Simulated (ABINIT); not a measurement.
# CrB (Cmcm) in ABINIT: a series of runs, part 2 of 2

ABINIT 10.8.3 (patched build).

## Step 4: Single point, PBEsol+U, collinear spin, ferromagnetic start

Contents of run.abi:

```
pp_dirpath "./"
pseudos "Cr.GGA_PBE-JTH.xml, B.GGA_PBE-JTH.xml"

acell 3*1.0 Angstrom
rprim
     1.4845000000    -3.9290000000     0.0000000000
     1.4845000000     3.9290000000     0.0000000000
     0.0000000000     0.0000000000     2.9320000000
ntypat 2
znucl 24 5
natom 4
typat 1 1 2 2
xred
     0.1445000000     0.8555000000     0.2500000000
     0.8555000000     0.1445000000     0.7500000000
     0.4350000000     0.5650000000     0.2500000000
     0.5650000000     0.4350000000     0.7500000000
chkprim 0
chksymtnons 0
tolsym 1.0e-6

ecut 23.0
pawecutdg 45.0
pawxcdev 0

kptopt 1
ngkpt 6 6 6
nshiftk 1
shiftk 0.0 0.0 0.0

ixc -116133

nband 23
occopt 3
tsmear 0.05 eV

nsppol 2
spinat
     0.0000000000     0.0000000000     3.0000000000
     0.0000000000     0.0000000000     3.0000000000
     0.0000000000     0.0000000000     0.0000000000
     0.0000000000     0.0000000000     0.0000000000

usepawu 1
lpawu 2 -1
upawu 6.0 0.0 eV
jpawu 0.0 0.0 eV

nstep 100
tolvrs 1.0e-9

iomode 3
prtwf 0
prtden 0
prteig 0
prtebands 0
```

Potentials or basis: JTH PAW PBE v2.0.

Run with:

```sh
abinit run.abi > log 2>&1
```

run.abo:

```text
.Version 10.8.3 of ABINIT
 Symmetries : space group Cm c m (# 63); Bravais oC (1-face-center ortho.)
================================================================================
 Values of the parameters that define the memory need of the present run
     intxc =       0    ionmov =       0      iscf =      17    lmnmax =      18
     lnmax =       6     mgfft =      36  mpssoang =       3    mqgrid =    3001
     natom =       4  nloc_mem =       2    nspden =       2   nspinor =       1
    nsppol =       2      nsym =       8    n1xccc =       1    ntypat =       2
    occopt =       3   xclevel =       2
       mpw =        1234          nfft =       31104          nkpt =          52
 PAW method is used; the additional fine FFT grid is defined by:
   mgfftf=        48    nfftf =     82944
================================================================================
================================================================================

--------------------------------------------------------------------------------
------------- Echo of variables that govern the present computation ------------
--------------------------------------------------------------------------------
 -outvars: echo values of preprocessed input variables --------
            acell      1.8897261259E+00  1.8897261259E+00  1.8897261259E+00 Bohr
              amu      5.19961000E+01  1.08110000E+01
          chkprim           0
      chksymtnons           0
             ecut      2.30000000E+01 Hartree
                       outvar_i_n : Printing only first  50 k-points.
              ixc     -116133
                       outvar_i_n : Printing only first  50 k-points.
         kptrlatt        6    0    0      0    6    0      0    0    6
          kptrlen      3.32440620E+01
            lpawu           2      -1
            natom           4
            nband          23
            ngfft          36      36      24
          ngfftdg          48      48      36
             nkpt          52
           nspden           2
           nsppol           2
            nstep         100
             nsym           8
           ntypat           2
                       prtocc : prtvol=0, do not print more k-points.
                       1.000000  1.000000  1.000000  1.000000  1.000000  1.000000
                       1.000000  1.000000  1.000000  1.000000  1.000000  1.000000
                       1.000000  1.000000  1.000000  1.000000  1.000000  0.000000
                       0.000000  0.000000  0.000000  0.000000  0.000000
                       1.000000  1.000000  1.000000  1.000000  1.000000  1.000000
                       1.000000  1.000000  1.000000  1.000000  1.000000  1.000000
                       1.000000  1.000000  1.000000  1.000000  1.000000  0.000000
                       0.000000  0.000000  0.000000  0.000000  0.000000
                       1.000000  1.000000  1.000000  1.000000  1.000000  1.000000
                       1.000000  1.000000  1.000000  1.000000  1.000000  1.000000
                       1.000000  1.000000  1.000000  1.000000  1.000000  0.000000
                       0.000000  0.000000  0.000000  0.000000  0.000000
                       1.000000  1.000000  1.000000  1.000000  1.000000  1.000000
                       1.000000  1.000000  1.000000  1.000000  1.000000  1.000000
                       1.000000  1.000000  1.000000  1.000000  1.000000  0.000000
                       0.000000  0.000000  0.000000  0.000000  0.000000
                       1.000000  1.000000  1.000000  1.000000  1.000000  1.000000
[... 168 lines left out ...]
                       1.000000  1.000000  1.000000  1.000000  1.000000  1.000000
                       1.000000  1.000000  1.000000  1.000000  1.000000  0.000000
                       0.000000  0.000000  0.000000  0.000000  0.000000
                       1.000000  1.000000  1.000000  1.000000  1.000000  1.000000
                       1.000000  1.000000  1.000000  1.000000  1.000000  1.000000
                       1.000000  1.000000  1.000000  1.000000  1.000000  0.000000
                       0.000000  0.000000  0.000000  0.000000  0.000000
                       1.000000  1.000000  1.000000  1.000000  1.000000  1.000000
[... 268 lines left out ...]

 cartesian forces (eV/Angstrom) at end:
    1     -0.00000000000000     0.45117903591661     0.00000000000000
    2      0.00000000000000    -0.45117903591661    -0.00000000000000
    3      0.00000000000000    -0.42960906603594     0.00000000000000
    4     -0.00000000000000     0.42960906603594    -0.00000000000000
 frms,max,avg= 2.5433786E-01 4.5117904E-01   0.000E+00  0.000E+00  0.000E+00 e/A
 length scales=  1.889726125908  1.889726125908  1.889726125908 bohr
              =  1.000000000000  1.000000000000  1.000000000000 angstroms
 Fermi (or HOMO) energy (hartree) =   0.39449   Average Vxc (hartree)=  -0.48360
 Magnetization (Bohr magneton)=  5.60890077E+00
 Total spin up =  1.98044504E+01   Total spin down =  1.41955496E+01
 Eigenvalues (hartree) for nkpt=  52  k points, SPIN UP:
 kpt#   1, nband= 23, wtk=  0.00463, kpt=  0.0000  0.0000  0.0000 (reduced coord)
  -2.26504   -2.26108   -1.22629   -1.21550   -1.21321   -1.21151   -1.20894   -1.20773
  -0.08865    0.11234    0.19538    0.23276    0.25432    0.26573    0.27555    0.31550
   0.34062    0.34094    0.36486    0.38196    0.41331    0.49370    0.55027
      occupation numbers for kpt#   1
   1.00000    1.00000    1.00000    1.00000    1.00000    1.00000    1.00000    1.00000
   1.00000    1.00000    1.00000    1.00000    1.00000    1.00000    1.00000    1.00000
   1.00000    1.00000    1.00000    0.99891    0.00004    0.00000    0.00000
 prteigrs : prtvol=0 or 1, do not print more k-points.

 Eigenvalues (hartree) for nkpt=  52  k points, SPIN DOWN:
 kpt#   1, nband= 23, wtk=  0.00463, kpt=  0.0000  0.0000  0.0000 (reduced coord)
  -2.15292   -2.14858   -1.11826   -1.10576   -1.10210   -1.09955   -1.09730   -1.09506
  -0.08475    0.17108    0.26834    0.31449    0.32378    0.36502    0.45039    0.49388
   0.49898    0.53033    0.55407    0.56829    0.58089    0.63261    0.65239
      occupation numbers for kpt#   1
   1.00000    1.00000    1.00000    1.00000    1.00000    1.00000    1.00000    1.00000
   1.00000    1.00000    1.00000    1.00000    1.00000    1.00000    0.00000    0.00000
   0.00000    0.00000    0.00000    0.00000    0.00000    0.00000    0.00000
 prteigrs : prtvol=0 or 1, do not print more k-points.

--- !EnergyTerms
iteration_state     : {dtset: 1, }
comment             : Components of total free energy in Hartree
kinetic             :  3.46349495816990E+01
hartree             :  3.77612479478228E+01
xc                  : -1.17155934891016E+01
Ewald energy        : -1.33815340141637E+02
psp_core            :  9.19451642493512E+00
local_psp           : -1.05790247851272E+02
PAW spherical_terms : -1.03112114606155E+01
internal            : -1.80041678988169E+02
'-kT*entropy'       : -4.98468228046909E-04
total_energy        : -1.80042177456397E+02
total_energy_eV     : -4.89919723133348E+03
...

--- !EnergyTermsDC
iteration_state     : {dtset: 1, }
comment             : '"Double-counting" decomposition of free energy'
band_energy         : -1.84893912882101E+01
Ewald energy        : -1.33815340141637E+02
psp_core            :  9.19451642493512E+00
xc_dc               : -3.42839728819506E+01
PAW spherical_terms : -2.64748695937684E+00
internal            : -1.80041674846239E+02
'-kT*entropy'       : -4.98468228046909E-04
total_energy_dc     : -1.80042173314467E+02
total_energy_dc_eV  : -4.89919711862582E+03
...

--- !EnergyTermsWithPAWCore
iteration_state     : {dtset: 1, }
comment             : 'Components of total free energy, including PAW core contributions'
Total energy        : -2.14873997470817E+03
Total energy DC     : -2.14873997056624E+03
Total energy (eV)   : -5.84701933939636E+04
Total energy DC (eV): -5.84701932812559E+04
...

 Cartesian components of stress tensor (hartree/bohr^3)
  sigma(1 1)= -1.69226695E-03  sigma(3 2)=  0.00000000E+00
  sigma(2 2)= -9.23494489E-04  sigma(3 1)=  0.00000000E+00
  sigma(3 3)= -1.29909801E-03  sigma(2 1)=  0.00000000E+00

-Cartesian components of stress tensor (GPa)         [Pressure=  3.8393E+01 GPa]
- sigma(1 1)= -4.97882125E+01  sigma(3 2)=  0.00000000E+00
- sigma(2 2)= -2.71701459E+01  sigma(3 1)=  0.00000000E+00
- sigma(3 3)= -3.82207831E+01  sigma(2 1)=  0.00000000E+00

== END DATASET(S) ==============================================================
================================================================================

 -outvars: echo values of variables after computation  --------
            acell      1.8897261259E+00  1.8897261259E+00  1.8897261259E+00 Bohr
           etotal     -1.8004217331E+02
            fcart     -2.9292601399E-19  8.7740353073E-03  8.5425759891E-31
                       4.3938226881E-20 -8.7740353073E-03 -1.4237626648E-30
                       5.1329381495E-19 -8.3545661781E-03  1.4237626648E-30
                      -2.6430602784E-19  8.3545661781E-03 -8.5425759891E-31
            rprim      1.4845000000E+00 -3.9290000000E+00  0.0000000000E+00
                       1.4845000000E+00  3.9290000000E+00  0.0000000000E+00
                       0.0000000000E+00  0.0000000000E+00  2.9320000000E+00
           strten     -1.6922669468E-03 -9.2349448901E-04 -1.2990980138E-03
                       0.0000000000E+00  0.0000000000E+00  0.0000000000E+00
           xangst      1.4845000000E+00  2.7935190000E+00  7.3300000000E-01
                       1.4845000000E+00 -2.7935190000E+00  2.1990000000E+00
                       1.4845000000E+00  5.1077000000E-01  7.3300000000E-01
                       1.4845000000E+00 -5.1077000000E-01  2.1990000000E+00
             xred      1.4450000000E-01  8.5550000000E-01  2.5000000000E-01
                       8.5550000000E-01  1.4450000000E-01  7.5000000000E-01
                       4.3500000000E-01  5.6500000000E-01  2.5000000000E-01
                       5.6500000000E-01  4.3500000000E-01  7.5000000000E-01
 Calculation completed.
```

Wall time 3.5 min (1 thread of Intel Xeon 6975P-C (Granite Rapids), shared host); peak memory 0.21 GiB.

What came out:

| Item | Value |
| --- | --- |
| Free energy | -4899.1971 eV |
| Pressure | 38.4 GPa |
| Largest force | 0.451 eV/Å |
| Band gap on the k mesh | none (metal or under the smearing width) |
| Net moment | 5.61 μB per cell |
| Site moments | Cr +2.86; B -0.22 μB |

Forces in eV/Å, atoms in the order of the input:
```
Cr   0.000  0.451  0.000
Cr   0.000 -0.451  0.000
B    0.000 -0.430  0.000
B    0.000  0.430  0.000
```

Eigenvalues of the final occupation matrices:
```tsv
site	spin	trace	eigenvalues
atom 1	1	3.33	0.50 0.62 0.63 0.75 0.82
atom 1	2	0.47	0.07 0.08 0.08 0.11 0.13
atom 2	1	3.33	0.50 0.62 0.63 0.75 0.82
atom 2	2	0.47	0.07 0.08 0.08 0.11 0.13
```

Caveat: the k mesh is coarse (spacing up to 0.38 Å⁻¹), so the values aren't converged; the pressure on the cell as given is tens of GPa; the PAW data sets were made with another functional, which shifts forces and pressure a little; the U is typed as a test and isn't derived for this compound; the atomic spheres overlap.
